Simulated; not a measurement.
**Comparing deformations in TiAl2**

These are results of DFT PBEsol, scalar-relativistic, plane waves, PAW, not measurements. The runs took a 420 eV cutoff, a Γ-centred 14×14×12 mesh and Gaussian smearing (0.15 eV). No spin polarisation. Energies are free energies at this smearing, counted from the undisturbed cell; pressure is positive in compression.

The starting cell (relaxed at this level; it needn't be the usual structure):

```
Ti Al
1.0
     1.95033   -6.02628    0.00000
     1.95033    6.02628    0.00000
     0.00000    0.00000    3.97242
Ti Al
2 4
Direct
  0.65622 0.34378 0.00000
  0.34378 0.65622 0.00000
  0.00000 0.00000 0.00000
  0.82710 0.17290 0.50000
  0.17290 0.82710 0.50000
  0.50000 0.50000 0.50000
```

The cell is strained by ε times a Voigt pattern (xx, yy, zz, yz, xz, xy; engineering shear) with fractional coordinates fixed. τ = (1/V0) dE/dε comes from the stress tensor. Of each scan, only the three points used here are listed.

| pattern | ε | τ (GPa) |
| --- | --- | --- |
| (0, 0, 1, 0, 0, 0) | -0.0300 | -6.33 |
| (0, 0, 1, 0, 0, 0) | 0.0000 | 0.08 |
| (0, 0, 1, 0, 0, 0) | 0.0150 | 2.98 |
| (0, 0, 0, 1, 0, 0) | -0.0100 | -1.04 |
| (0, 0, 0, 1, 0, 0) | 0.0000 | 0.00 |
| (0, 0, 0, 1, 0, 0) | 0.0050 | 0.52 |

Which constants do the scans give, and which deformation costs least for the same size of strain tensor?

The slope dτ/dε at zero (parabola through three points) is pᵀCp: (0, 0, 1, 0, 0, 0) gives C33 = 200 GPa; (0, 0, 0, 1, 0, 0) gives C44 = 104 GPa. The size of the strain tensor, ε:ε, is ε² times 1.0, 0.5. Per unit of it the stiffnesses are 200, 209 GPa, so (0, 0, 1, 0, 0, 0) is the softest of these: at ε:ε = (1 %)² the quadratic term costs 0.97 meV/atom against 1.01 for the stiffest. These are clamped-ion values.

Forces appear on the atoms along this scan, and letting them relax would lower the energy and soften the response. In a metal these slopes depend on the k mesh and the smearing.

Time and hardware: 9 of the runs behind this (PBEsol single point; inputs of 6 atoms) needed 42 s to 2.3 min of wall time each (median 1.7 min), on 1 to 2 threads of Arm Neoverse N1 or Intel Xeon at 2.5 GHz (Skylake/Cascade Lake). Launch command of the longest: `dft run input.yaml --threads 1 --pin off --max-ram 2560MiB --backend cpu --events-out ev --progress --plain --runs-dir out`. The hosts were shared with other jobs. The program was a development build.
